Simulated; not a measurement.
The system is LuAs.

```
Lu As
1.0
     0.00000    2.83819    2.83819
     2.83819    0.00000    2.83819
     2.83819    2.83819    0.00000
Lu As
1 1
Cartesian
  2.8382 2.8382 2.8382
  0.0000 0.0000 0.0000
```

The cell is a database's computed one.

Base run:

```yaml
Program: an electronic-structure code
Functional: revPBE
Potentials_or_basis: built-in PAW
Cutoff: "420 eV (not typed: the program's choice for these potentials)"
k_mesh: 8 × 8 × 8
Occupations: fermi-dirac, width 0.05 eV
Spin: no spin polarisation
```

Its results: band gap on the k mesh none (metal or under the smearing width); pressure 2.6 GPa.

**Question.** After a change of settings the same cell gave: band gap on the k mesh none (metal or under the smearing width); pressure 4.7 GPa. Which change was it?
A. functional from revPBE to PBEsol
B. functional from revPBE to BLYP
C. functional from revPBE to RPBE
D. functional from revPBE to r2SCAN; cutoff from 420 eV (not typed: the program's choice for these potentials) to 500 eV (not typed: the program's choice for these potentials)

**Answer.** B.

Caveats: spin-orbit coupling is left out, which moves the levels of the heavy elements; the PAW data sets come from PBE, with cores solved anew for the run's functional, which leaves a small shift of forces and pressure.

Runs at the PBE level aren't shown here.

Wall times with 2 atoms in the input: PBEsol band structure, 2.9 s; revPBE band structure, 3 s; RPBE band structure, 3 s; BLYP band structure, 3 s; r2SCAN band structure, 7.5 s. They ran on 2 threads of Arm Neoverse V1. The times give a sense of scale, and aren't a controlled comparison. The hosts were shared, so the times are rough. The program was a development build.
